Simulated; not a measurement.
**Two runs on BaCd**

Structure from Materials Project entry mp-527 (possibly hypothetical), not relaxed further. The listed cell was then made from it by scaling, straining or moving an atom.

First run: DFT, PBEsol, all-electron PAW with datasets made for the crystal, scalar-relativistic.

Command: `dft run input.yaml --threads 1 --pin off --max-ram 2048MiB --backend cpu --events-out ev --progress --plain --runs-dir out` The run took about 7.4 s on 1 thread of a shared machine.

```yaml
crystal:
  lattice:
    - [4.1659124524, 0.0, 0.0]
    - [0.0, 4.1659124524, 0.0]
    - [0.0, 0.0, 4.1659124524]
  atoms:
    - { symbol: Ba, position: [0.0, 0.0, 0.0] }
    - { symbol: Cd, position: [0.5, 0.5, 0.5] }
kpoints:
  mp_grid: { grid: [9, 9, 9] }
scf:
  occupations: { method: fermi_dirac, width: 0.08 }
hamiltonian:
  xc: pbesol
  pseudopotentials: { kind: all_electron, datasets: crystal }
output:
  forces: true
  stress: true
  eigenvalues: true
  efg: { contact_densities: true }
```

Result: converged; pressure -0.34 GPa; no gap on the k mesh; 8 SCF iterations.

No spin–orbit coupling, which matters for the heavy atoms here.

The input is then changed:

```diff
@@ -8,7 +8,9 @@
     - { symbol: Cd, position: [0.5, 0.5, 0.5] }
 kpoints:
-  mp_grid: { grid: [9, 9, 9] }
+  mp_grid: { grid: [3, 3, 3] }
 scf:
   occupations: { method: fermi_dirac, width: 0.08 }
+  convergence: { dr2_threshold: 1.0e-06 }
+  lower_state_search: light
 hamiltonian:
   xc: pbesol
```

Question: What does the second run give?

Answer: It converged; energy at zero smearing +49.5 meV/atom from the first run; pressure -0.69 GPa; no gap on the k mesh; 7 SCF iterations.
